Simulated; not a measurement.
# BPO₄: do energies and stresses tell the same story?

Level of theory: DFT LDA, scalar-relativistic, plane waves, PAW.

Cutoff 420 eV; k points 8×8×8 on the computed 6-atom cell (Γ-centred); Gaussian smearing, width 0.02 eV; no spin polarisation.

Relaxed cell: I-4, a = 4.313 Å, b = 4.313 Å, c = 6.622 Å, α = 90.00°, β = 90.00°, γ = 90.00°, 6 atoms in the primitive cell. Whether it is the stable form of this composition wasn't checked.

Energies at zero smearing and pressures from the stress tensor, at volumes with shape and atoms relaxed:
```
V (Å³/atom) E − E(first) (meV/atom) P (GPa)
      9.033                     0.00     8.56
      9.341                   -13.81     5.90
      9.648                   -22.91     3.64
      9.956                   -27.97     1.73
     10.264                   -29.53    -0.03
     10.572                   -28.04    -1.56
     10.880                   -23.75    -2.90
     11.291                   -14.34    -4.47
```

Question: Check P = −dE/dV between neighbouring volumes, and get the bulk modulus from the pressures alone.

Answer: With 1 eV/Å³ = 160.2 GPa:
| middle V (Å³/atom) | −ΔE/ΔV (GPa) | mean P (GPa) |
| --- | --- | --- |
| 9.187 | 7.185 | 7.230 |
| 9.494 | 4.737 | 4.769 |
| 9.802 | 2.632 | 2.681 |
| 10.110 | 0.812 | 0.848 |
| 10.418 | -0.776 | -0.793 |
| 10.726 | -2.234 | -2.228 |
| 11.085 | -3.670 | -3.687 |

The two differ by 0.05 GPa at most. The mean of two end pressures misses the average over a step by about ΔV² P″/12, up to 0.04 GPa here; with that taken off 0.05 GPa remains, from the finite cutoff, the mesh or the relaxation's tolerance. Around V = 10.264 Å³/atom, the two neighbours give B = −V ΔP/ΔV = 10.264 × 3.28 / 0.616 = 54.7 GPa, against B0 = 53.9 GPa from the Birch–Murnaghan fit of the energies.

Cost: 9 runs of about 15 core-minutes in all, on Arm Neoverse V1 (shared hosts).